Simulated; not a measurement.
Runs of the program on TiNi. Symmetry: Pm-3m, No. 221, cubic system. Conventional cell: a = 2.988 Å, b = 2.988 Å, c = 2.988 Å, α = 90.00°, β = 90.00°, γ = 90.00°. Ni (site symmetry m-3m) has 8 Ti at 2.59 Å as nearest neighbours. Around Ti (site symmetry m-3m) lie 8 Ni at 2.59 Å. The cell comes from a database or a generator and needn't be the stable form of this composition.

```tsv
task	level	k mesh	cutoff (eV)	q mesh	points for each segment of the path	atoms under strain	gap on the mesh (eV)	moment (μB)	V0 of scaled cells (Å³/atom)	B0 (GPa)
equation of state	LDA	9 × 9 × 9	420	-	-	-	-	-	12.67	190
equation of state	r2SCAN	9 × 9 × 9	500	-	-	-	-	-	(a)	170
phonons	PBEsol	8 × 8 × 8	420	2 × 2 × 2	8	-	none	0.00	-	-
elastic constants	PBEsol	8 × 8 × 8	420	-	-	relaxed	none	0.00	-	-
```

Alike in all rows: potentials or basis built-in PAW; spin collinear, ferromagnetic start; cell as given; smearing fermi-dirac 0.05 eV.

Question: Estimate the missing entries.

Answer: (a) 13.37.

Caveats: the PAW data sets come from PBE, with cores solved anew for the run's functional, which leaves a small shift of forces and pressure (some runs); the magnetic or orbital state may not be the lowest (some runs); the PAW data sets were made with another functional, which shifts forces and pressure a little (some runs); some modes are imaginary (some runs); elastic constants of metals need much finer meshes, so these are rough (some runs).

A gap of «none» marks a metal or a gap under the smearing width.

Wall-clock times: PBEsol elastic-constant run (2 atoms), 10 s; LDA equation of state (2 atoms), 17 s; PBEsol phonon run, 61 s; r2SCAN equation of state (2 atoms), 93 s. They ran on 2 threads of Arm Neoverse V1. Each time covers all that its run computed. The hosts were shared, so the times are rough. The program was a development build.
